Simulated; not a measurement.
HgI: deformation potentials from a series

```xyz
4
Lattice="-2.4600 2.4600 5.8050 2.4600 -2.4600 5.8050 2.4600 2.4600 -5.8050" Properties=species:S:1:pos:R:3 pbc="T T T"
Hg    0.0000    0.0000    1.3468
Hg    0.0000    0.0000   10.2632
I     0.0000    0.0000    4.0287
I     0.0000    0.0000    7.5813
```

Atom numbers follow the list: Hg1, Hg2, I3, I4.

The cell is COD entry 1011078, as deposited and not checked against the literature; nothing was relaxed. It is an old determination, and later ones may differ.

Spin–orbit coupling is left out, though it moves levels of the heavy atoms by tenths of an eV or more.

All numbers below come from an electronic-structure code, DFT, LDA, all-electron LAPW, scalar-relativistic.

The runs use a Γ-centred 8×8×8 k mesh, Fermi–Dirac smearing of 0.02 eV, basis error target 0.5 meV/atom, no spin polarisation.

The strain is applied along the Cartesian axes of the cell as listed (the other components stay zero). Fractional coordinates are held (clamped ions).

The valence-band top of this crystal doesn't lie at Γ but 0.96 eV above the top filled level there.

Only quantities that a quadratic follows smoothly over the whole series are listed; rougher ones are left out.

| εzz | direct gap at Γ (eV) |
| --- | --- |
| -0.0200 | 4.448 |
| -0.0100 | 4.255 |
| 0.0000 | 4.070 |
| 0.0200 | 3.728 |

Q: Fit the series and give the slopes at zero strain.

A: Least-squares fits y = p0 + p1 x + p2 x² to the rows give direct gap at Γ (eV): p1 = -18, p2 = 45.

Q: One run, at εzz = 0.0100, is withheld. Predict its row.

A: The fits give 3.895; the run gave 3.895.

Timing: 5 timed runs behind this (inputs of 4 atoms) took 2 to 6.7 min of wall time each (median 2.1 min), on one thread of Arm Neoverse V1 or Intel Xeon 6975P-C (Granite Rapids). Launch command: `dft run input.yaml --threads 1 --pin off --max-ram 4096MiB --backend cpu --events-out ev --progress --plain --runs-dir out`. The hosts were shared with other jobs. The program was a development build.
